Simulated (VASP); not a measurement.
# BaMoO3 (Pm-3m) in VASP: notebook

One crystal, BaMoO3, is run at these levels: PBE+D3(BJ), RPBE; tasks: relaxation of cell and atoms.

All numbers are computed with VASP 6.6.1; they aren't measurements. Logs are shortened: lines on timing, memory, paths and dates and some standing lists are left out, and cuts for length are marked.

## Step 1: The crystal as given

It takes space group Pm-3m (No. 221, cubic). The conventional cell has a = 4.048 Å, b = 4.048 Å, c = 4.048 Å, α = 90.00°, β = 90.00°, γ = 90.00°. Ba (site symmetry m-3m) has 12 O at 2.86 Å as nearest neighbours. Mo (site symmetry m-3m) is surrounded by 6 O at 2.02 Å. O (site symmetry 4/mmm) is surrounded by 2 Mo at 2.02 Å.

The cell comes from a database or a generator and needn't be the stable form of this composition.

## Step 2: Relaxation of cell and atoms, PBE+D3(BJ)

Input file INCAR:

```
SYSTEM = BaMoO3
PREC = Accurate
ENCUT = 600
EDIFF = 1E-6
ISMEAR = 1
SIGMA = 0.1
LREAL = .FALSE.
LASPH = .TRUE.
NELM = 80
ALGO = Normal
ISIF = 3
LWAVE = .FALSE.
LCHARG = .FALSE.
GGA = PE
IVDW = 12
IBRION = 2
NSW = 90
EDIFFG = -0.01
KPAR = 2
```

Input file KPOINTS:

```
regular mesh
0
G
  10 10 10
  0 0 0
```

Input file POSCAR:

```
BaMoO3
1.0
    4.0483993600      0.0000000000      0.0000000000
    0.0000000000      4.0483993600      0.0000000000
    0.0000000000      0.0000000000      4.0483993600
Ba Mo O
1 1 3
Direct
    0.5000000000      0.5000000000      0.5000000000
    0.0000000000      0.0000000000      0.0000000000
    0.0000000000      0.5000000000      0.0000000000
    0.0000000000      0.0000000000      0.5000000000
    0.5000000000      0.0000000000      0.0000000000
```

Potentials or basis: VASP PAW PBE potentials, release 64 (Ba_sv, Mo_sv, O).

On the command line:

```
$ cat potpaw_PBE.64/Ba_sv/POTCAR potpaw_PBE.64/Mo_sv/POTCAR potpaw_PBE.64/O/POTCAR > POTCAR
$ mpirun -np 2 vasp_std > vasp.out
```

OUTCAR:

```text
SYSTEM = BaMoO3
   PREC = Accurate
   ENCUT = 600
   EDIFF = 1E-6
   ISMEAR = 1
   LREAL = .FALSE.
   LASPH = .TRUE.
   NELM = 80
   ISIF = 3
   GGA = PE
   IVDW = 12
   IBRION = 2
   NSW = 90
   EDIFFG = -0.01
 IVDW          = 12

 ion  position               nearest neighbor table
   1  0.500  0.500  0.500-   3 2.86   4 2.86   5 2.86   3 2.86   5 2.86   4 2.86   5 2.86   5 2.86
                             3 2.86   4 2.86   3 2.86   4 2.86   2 3.51   2 3.51   2 3.51   2 3.51
   2  0.000  0.000  0.000-   3 2.02   4 2.02   5 2.02   4 2.02   3 2.02   5 2.02   1 3.51   1 3.51
                             1 3.51   1 3.51   1 3.51   1 3.51   1 3.51   1 3.51
   3  0.000  0.500  0.000-   2 2.02   2 2.02   1 2.86   1 2.86   1 2.86   1 2.86
   4  0.000  0.000  0.500-   2 2.02   2 2.02   1 2.86   1 2.86   1 2.86   1 2.86
   5  0.500  0.000  0.000-   2 2.02   2 2.02   1 2.86   1 2.86   1 2.86   1 2.86

  LATTYP: Found a simple cubic cell.
 ALAT       =     4.0483993600

  Lattice vectors:

 A1 = (   4.0483993600,   0.0000000000,   0.0000000000)
 A2 = (   0.0000000000,   4.0483993600,   0.0000000000)
 A3 = (   0.0000000000,   0.0000000000,   4.0483993600)

Analysis of symmetry for initial positions (statically):
=====================================================================
 Subroutine PRICEL returns:
 Original cell was already a primitive cell.

 Routine SETGRP: Setting up the symmetry group for a
 simple cubic supercell.

 Subroutine GETGRP returns: Found 48 space group operations
 (whereof 48 operations were pure point group operations)
 out of a pool of 48 trial point group operations.

The static configuration has the point symmetry O_h .

Analysis of symmetry for dynamics (positions and initial velocities):
=====================================================================
 Subroutine PRICEL returns:
 Original cell was already a primitive cell.

 Routine SETGRP: Setting up the symmetry group for a
 simple cubic supercell.

 Subroutine GETGRP returns: Found 48 space group operations
 (whereof 48 operations were pure point group operations)
 out of a pool of 48 trial point group operations.

The dynamic configuration has the point symmetry O_h .

 Subroutine INISYM returns: Found 48 space group operations
 (whereof 48 operations are pure point group operations),
 and found     1 'primitive' translations

----------------------------------------------------------------------------------------

                                     Primitive cell

  volume of cell :      66.3514

  direct lattice vectors                    reciprocal lattice vectors
     4.048399360  0.000000000  0.000000000     0.247011204  0.000000000  0.000000000
[... 80 lines left out ...]
   NGX,Y,Z   is equivalent  to a cutoff of  13.14, 13.14, 13.14 a.u.
   NGXF,Y,Z  is equivalent  to a cutoff of  26.28, 26.28, 26.28 a.u.
 SYSTEM =  BaMoO3
   PREC   = accura    normal or accurate (medium, high low for compatibility)
   ISTART =      0    job   : 0-new  1-cont  2-samecut
   ICHARG =      2    charge: 1-file 2-atom 10-const
   ISPIN  =      1    spin polarized calculation?
   LNONCOLLINEAR =      F non collinear calculations
   LSORBIT =      F    spin-orbit coupling
   LASPH  =      T    aspherical Exc in radial PAW
   ENCUT  =  600.0 eV  44.10 Ry    6.64 a.u.   8.09  8.09  8.09*2*pi/ulx,y,z
   NELM   =     80;   NELMIN=  2; NELMDL= -5     # of ELM steps
   EDIFF  = 0.1E-05   stopping-criterion for ELM
   LREAL  =      F    real-space projection
   EDIFFG = -.1E-01   stopping-criterion for IOM
   NSW    =     90    number of steps for IOM
   IBRION =      2    ionic relax: 0-MD 1-quasi-New 2-CG
   NFREE  =      1    steps in history (QN), initial steepest desc. (CG)
   ISIF   =      3    stress and relaxation
   ISYM   =      2    0-nonsym 1-usesym 2-fastsym
   POTIM  = 0.5000    time-step for ionic-motion
   TEBEG  =    0.0;   TEEND  =   0.0 temperature during run
   PSTRESS=    0.0 pullay stress
   NELECT =      42.0000    total number of electrons
   NUPDOWN=      -1.0000    fix difference up-down
   EMIN   =  10.00;   EMAX   =-10.00  energy-range for DOS
   EFERMI =   0.00;   METHOD = LEGACY
   ISMEAR =     1;   SIGMA  =   0.10  broadening in eV -4-tet -1-fermi 0-gaus
   EFERMI_NEDOS =   21; number of points for ismear=-14 and -15
   IALGO  =     38    algorithm
   IMIX   =      4    mixing-type and parameters
     AMIX     =   0.40;   BMIX     =  1.00
     AMIX_MAG =   1.60;   BMIX_MAG =  1.00
  volume/ion in A,a.u.               =      13.27        89.55
  Fermi-wavevector in a.u.,A,eV,Ry     =   1.405642  2.656277 26.882774  1.975828
  Thomas-Fermi vector in A             =   2.528082
   LORBIT       =      0    0 simple, 1 ext, 2 COOP (PROOUT), +10 PAW based schemes
   GGA     = PE    functional components
   LHFCALC =     F    Hartree Fock is set to
   AEXX    =    0.0000 exact exchange contribution
   IVDW    =    12    specifies the selected vdW correction
   LEPSILON=     F    determine dielectric tensor
   LRPA    =     F    only Hartree local field effects (RPA)
 conjugate gradient relaxation of ions
 non-spin polarized calculation
 Methfessel and Paxton  Order N= 1 SIGMA  =   0.10
  energy-cutoff  :      600.00
  volume of cell :       66.35
 maximum number of plane-waves:      2272
   NGX = 17   NGY = 17   NGZ = 17

--------------------------------------- Ionic step        1  -------------------------------------------

 number of electron      42.0000017 magnetization

 Free energy of the ion-electron system (eV)
  ---------------------------------------------------
  ext. energy  EPLUGINS =         0.00000000
  ---------------------------------------------------
  free energy    TOTEN  =       -39.55993441 eV

  energy without entropy =      -39.55936128  energy(sigma->0) =      -39.55974337

------------------------ aborting loop because EDIFF is reached ----------------------------------------

 Edisp (eV)   -1.31512

 E8    (eV) :    -0.5951
[... 77 lines left out ...]
--------------------------------------- Ionic step        3  -------------------------------------------

 number of electron      42.0000017 magnetization

 Free energy of the ion-electron system (eV)
  ---------------------------------------------------
  ext. energy  EPLUGINS =         0.00000000
  ---------------------------------------------------
  free energy    TOTEN  =       -39.55887931 eV

  energy without entropy =      -39.55831876  energy(sigma->0) =      -39.55869246

 E-fermi :   7.2032     XC(G=0): -11.4202

 val. band max:        7.1995696027   @ k =   0.3000   0.3000   0.0000
 cond. band min:       7.2418687170   @ k =   0.4000   0.3000   0.1000
 fundamental gap:      0.0422991143
 Fermi energy:         7.2032074843

 k-point     1 :       0.0000    0.0000    0.0000
  band No.  band energies     occupation
      1     -55.4723      2.00000
      2     -29.5968      2.00000
      3     -29.5968      2.00000
      4     -29.5968      2.00000
      5     -20.6468      2.00000
      6     -12.8151      2.00000
[... 661 lines left out ...]
     24       9.4006      0.00000
     25      10.7078      0.00000

 [... further k-points ...]

------------------------ aborting loop because EDIFF is reached ----------------------------------------

 Edisp (eV)   -1.31620

 E8    (eV) :    -0.5955
[... 28 lines left out ...]
  FREE ENERGIE OF THE ION-ELECTRON SYSTEM (eV)
  ---------------------------------------------------
  free  energy   TOTEN  =       -40.8750789174 eV

  energy  without entropy=      -40.8745183663  energy(sigma->0) =      -40.87489207

 reached required accuracy - stopping structural energy minimisation
```

OSZICAR:

```text
N       E                     dE             d eps       ncg     rms          rms(c)
DAV:   1     0.368270219883E+03    0.36827E+03   -0.25451E+04  2800   0.185E+03
DAV:   2    -0.276234971950E+02   -0.39589E+03   -0.39175E+03  3465   0.426E+02
DAV:   3    -0.462139480854E+02   -0.18590E+02   -0.18388E+02  3492   0.966E+01
DAV:   4    -0.467708192963E+02   -0.55687E+00   -0.55551E+00  4236   0.120E+01
[... 22 lines left out ...]
DAV:   1    -0.395590510843E+02   -0.11858E-02   -0.50088E-03  2975   0.620E-01    0.135E-01
DAV:   2    -0.395588997368E+02    0.15135E-03   -0.40256E-04  2973   0.156E-01    0.389E-02
DAV:   3    -0.395588817068E+02    0.18030E-04   -0.85844E-05  3592   0.645E-02    0.659E-03
DAV:   4    -0.395588799129E+02    0.17940E-05   -0.59007E-06  3076   0.161E-02    0.353E-03
DAV:   5    -0.395588793086E+02    0.60430E-06   -0.71374E-07  1610   0.527E-03
   3 F= -.40875079E+02 E0= -.40874892E+02  d E =-.239593E-04
```

CONTCAR:

```text
BaMoO3
   1.00000000000000
     4.0473135085957566    0.0000000000000000   -0.0000000000000000
    -0.0000000000000000    4.0473135085957566   -0.0000000000000000
     0.0000000000000000    0.0000000000000000    4.0473135085957566
  Ba              Mo              O
     1     1     3
Direct
     0.5000000000000000    0.5000000000000000    0.5000000000000000
     0.0000000000000000    0.0000000000000000    0.0000000000000000
     0.0000000000000000    0.5000000000000000    0.0000000000000000
     0.0000000000000000    0.0000000000000000    0.5000000000000000
     0.5000000000000000    0.0000000000000000    0.0000000000000000

  0.00000000E+00  0.00000000E+00  0.00000000E+00
  0.00000000E+00  0.00000000E+00  0.00000000E+00
  0.00000000E+00  0.00000000E+00  0.00000000E+00
  0.00000000E+00  0.00000000E+00  0.00000000E+00
  0.00000000E+00  0.00000000E+00  0.00000000E+00
```

Run time: 32 s. Hardware: 2 MPI ranks of Intel Xeon 6975P-C (Granite Rapids), shared host; peak memory 0.27 GiB.

What came out:

| Item | Value |
| --- | --- |
| Free energy | -40.8751 eV |
| Relaxed volume | 13.26 Å³/atom |
| Relaxed cell | a = 4.047 Å, b = 4.047 Å, c = 4.047 Å, α = 90.00°, β = 90.00°, γ = 90.00° |
| Space group after relaxing (to 0.05 Å) | Pm-3m (No. 221) |
| Energy gained by relaxing | 0.0 meV/atom |
| Ionic steps | 3 |
| Pressure after relaxing | 0.0 GPa |
| Band gap on the k mesh | none (metal or under the smearing width) |
| Dispersion energy per atom | -0.263 eV |

Final structure:
```
Ba Mo O
1.0
     4.04731    0.00000    0.00000
     0.00000    4.04731    0.00000
     0.00000    0.00000    4.04731
Ba Mo O
1 1 3
Direct
  0.50000 0.50000 0.50000
  0.00000 0.00000 0.00000
  0.00000 0.50000 0.00000
  0.00000 0.00000 0.50000
  0.50000 0.00000 0.00000
```

Levels at points of the mesh, in eV from the Fermi level:
```tsv
k point	band 19	band 20	band 21	band 22	band 23	band 24
(0.00, 0.00, 0.00)	-3.47	-3.47	-1.84	-1.84	-1.84	1.58
(0.50, 0.00, 0.00)	-3.94	-3.94	-1.64	0.65	0.65	1.59
(0.50, 0.50, 0.00)	-4.06	-3.25	0.67	0.67	1.38	2.64
(0.50, 0.50, 0.50)	-3.17	-3.17	1.70	1.70	1.70	3.49
```

Caveat: pairwise dispersion overbinds metals, which lowers pressure and volume.

(Continued in part 2 of 2.)
